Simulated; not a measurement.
The system is Ta2O5.

```
CELL_PARAMETERS angstrom
3.71377 0.00000 0.00000
0.00000 3.93597 0.00000
0.00000 0.00000 6.21700
ATOMIC_POSITIONS crystal
Ta 0.00000 0.00000 0.00000
Ta 0.50000 0.00000 0.50000
O 0.00000 0.50000 0.00000
O 0.50000 0.00000 0.00000
O 0.50000 0.50000 0.50000
O 0.00000 0.00000 0.68100
O 0.00000 0.00000 0.31900
```

The cell isn't the ideal one: strained by +1 %.

| Property | Result |
| --- | --- |
| Program | unnamed code |
| Task | relaxation of the atoms |
| Functional | PBE |
| Potentials or basis | built-in PAW |
| Cutoff | 420 eV (not typed: the program's choice for these potentials) |
| k mesh | 5 × 5 × 4 |
| Occupations | fermi-dirac, width 0.05 eV |
| Spin | no spin polarisation |

At the start: volume 12.98 Å³/atom.

Task: Where does the relaxation end?

Result: Over 4 steps the energy falls by 2.4 meV/atom; space group Pmmm (No. 47, to 0.05 Å).

The path:
```
step  energy change (eV)  largest force (eV/Å)
   1              0.0000                0.8620
   2             -0.0155                0.2302
   3             -0.0167                0.0019
   4             -0.0167                0.0019
```

Final structure:
```
CELL_PARAMETERS angstrom
3.71377 0.00000 0.00000
0.00000 3.93597 0.00000
0.00000 0.00000 6.21700
ATOMIC_POSITIONS crystal
Ta 0.00000 0.00000 0.00000
Ta 0.50000 0.00000 0.50000
O 0.00000 0.50000 0.00000
O 0.50000 0.00000 0.00000
O 0.50000 0.50000 0.50000
O 0.00000 0.00000 0.67789
O 0.00000 0.00000 0.32211
```

Caveat: the pressure holds a Pulay correction of +0.7 GPa for the finite cutoff; the thresholds are loose for stress.

Time and hardware: the PBE relaxation behind this (7 atoms in its input) needed 3.9 s (wall time) on 4 threads of Intel Xeon 6975P-C (Granite Rapids), with a peak memory of 0.48 GiB. Launch command: `dft run input.yaml --threads 4 --pin off --max-ram 11264MiB --backend cpu --events-out ev --progress --plain --runs-dir out`. The host was shared, and the program was a development build.
